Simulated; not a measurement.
# Band edges of NaCl (Fm-3m)

```
Na Cl
1.0
     0.00000    2.73219    2.73219
     2.73219    0.00000    2.73219
     2.73219    2.73219    0.00000
Na Cl
1 1
Direct
  0.00000 0.00000 0.00000
  0.50000 0.50000 0.50000
```

The conventional cell has a = 5.464 Å, b = 5.464 Å, c = 5.464 Å, α = 90.00°, β = 90.00°, γ = 90.00°. Around Na (atom 1) lie 6 Cl at 2.73 Å. Cl (atom 2) is surrounded by 6 Na at 2.73 Å.

Computed, not measured; unless marked otherwise by LDA, all-electron LAPW, scalar-relativistic. k mesh 8×8×8, fixed occupations, basis error target 1 meV/atom. The cell was relaxed by PAW under this functional, which moved its volume by -8 % from the database entry's.

Extrema are searched on a 12×12×12 mesh and refined by Newton steps; masses come from band slopes 0.005 Å⁻¹ away, 1/m* = (1/ħ²) d²E/dk², negative for holes (the finite step makes the lightest masses up to about 3 % heavy). k is in units of the reciprocal vectors.

Where are the band edges, and is the gap direct?

The valence maximum lies at Gamma (0.000, 0.000, 0.000) and the conduction minimum at Gamma (0.000, 0.000, 0.000), so the Kohn-Sham gap of 5.075 eV is direct.

What are the electron masses at the edge?

The principal masses are 0.371, 0.371, 0.371 mₑ. One valley has a density-of-states mass (m₁m₂m₃)^(1/3) = 0.371; the direction-averaged conductivity mass 3/Σ(1/mᵢ) is 0.371 mₑ.

Several bands lie at or near the hole edge, or its surface isn't an ellipsoid. What are the masses by direction?

```json
{"direction": "100", "branch from the edge": "1", "its level at the point (eV from the edge)": "0.000", "m*/mₑ": "-2.41"}
{"direction": "100", "branch from the edge": "2", "its level at the point (eV from the edge)": "0.000", "m*/mₑ": "-2.41"}
{"direction": "100", "branch from the edge": "3", "its level at the point (eV from the edge)": "0.000", "m*/mₑ": "-0.536"}
{"direction": "110", "branch from the edge": "1", "its level at the point (eV from the edge)": "0.000", "m*/mₑ": "-6.9"}
{"direction": "110", "branch from the edge": "2", "its level at the point (eV from the edge)": "0.000", "m*/mₑ": "-2.41"}
{"direction": "110", "branch from the edge": "3", "its level at the point (eV from the edge)": "0.000", "m*/mₑ": "-0.469"}
{"direction": "111", "branch from the edge": "1", "its level at the point (eV from the edge)": "0.000", "m*/mₑ": "-4.26"}
{"direction": "111", "branch from the edge": "2", "its level at the point (eV from the edge)": "0.000", "m*/mₑ": "-4.26"}
{"direction": "111", "branch from the edge": "3", "its level at the point (eV from the edge)": "0.000", "m*/mₑ": "-0.45"}
{"direction": "11-2", "branch from the edge": "1", "its level at the point (eV from the edge)": "0.000", "m*/mₑ": "-4.42"}
{"direction": "11-2", "branch from the edge": "2", "its level at the point (eV from the edge)": "0.000", "m*/mₑ": "-3.08"}
{"direction": "11-2", "branch from the edge": "3", "its level at the point (eV from the edge)": "0.000", "m*/mₑ": "-0.467"}
```

Along the Cartesian direction 111 the conduction slope is 0.1027 eV·Å one step out. What is it four steps out, and what does that say?

0.4102 eV·Å, 3.993 times the first; a parabola would give 4, so the band is nearly parabolic here.

What electronic dielectric constant and refractive index follow from the same bands (independent particles)?

ε∞ = (2.95, 2.95, 2.95), so n ≈ √ε∞ = 1.72 (mean over directions) well under the gap and the normal reflectivity is ((n − 1)/(n + 1))² = 0.070. Local fields, left out here, lower ε∞ by several per cent.

What gap does PAW give in the same cell?

5.074 eV, -1 meV from the LAPW value.

Cells strained by ±0.5 % (all lengths, zz alone, equal engineering shears γ in yz, zx, xy; ions relaxed) give deformation potentials. How do the edge levels move, in eV per unit strain against the centre of the top valence set?

```
point                  k        side  bands  level (eV)  d/dlnV  d/dε_zz   d/dγ  split/ε_zz  split/γ
Gamma     0.00 0.00 0.00     valence      3       0.000    0.00     0.00  0.00*        0.71     6.29
Gamma     0.00 0.00 0.00  conduction      1       5.075   -4.33    -4.33  0.00*           –        –
    X   -0.50 0.00 -0.50     valence      2      -0.722    1.12     0.28  0.00*        3.39     6.38
    X   -0.50 0.00 -0.50  conduction      1       7.408   -2.72    -2.99  0.00*           –        –
    X   -0.50 -0.50 0.00     valence      2      -0.722    1.12     2.80  0.00*        0.00     6.38
    X   -0.50 -0.50 0.00  conduction      1       7.408   -2.72    -2.17  0.00*           –        –
    L    -0.50 0.00 0.00     valence      2      -0.333    0.69     0.69  -1.26        1.54     3.89
    L    -0.50 0.00 0.00  conduction      1       7.035   -1.62    -1.62  -1.39           –        –
    L  -0.50 -0.50 -0.50     valence      2      -0.333    0.69     0.69   3.76        1.54     0.00
    L  -0.50 -0.50 -0.50  conduction      1       7.035   -1.62    -1.62   4.16           –        –
```

For the triplet at Γ the single level moves against the pair by 3bε_zz and by 3√3 d (γ/2), so b = 0.24 eV and d = -2.42 eV.

Sets with another level within 0.15 eV are left out, since it mixes in under strain; the reference set stays in any case. Entries marked * vanish by symmetry to first order; what they show is the residue of the finite step. These cells use a basis error target of 0.5 meV/atom.

Limits of these numbers: semilocal gaps are low, and what follows the gap (onsets, screening, light masses) shifts with it; without spin-orbit coupling, bands that meet at the valence top are not the light and heavy holes of experiment; the frozen-core PAW files of the compared runs were fitted under PBE, their cores solved anew for this functional.

Timing: 12 timed runs behind this (inputs of 2 atoms) took 1.4 to 26 s of wall time each (median 7.5 s), on one thread of Arm Neoverse V1. For example: LDA band structure, 26 s. Launch command: `dft run input.yaml --threads 1 --pin off --max-ram 3072MiB --backend cpu --events-out ev --progress --plain --runs-dir out`. The hosts were shared, so the times are rough. The program was a development build.
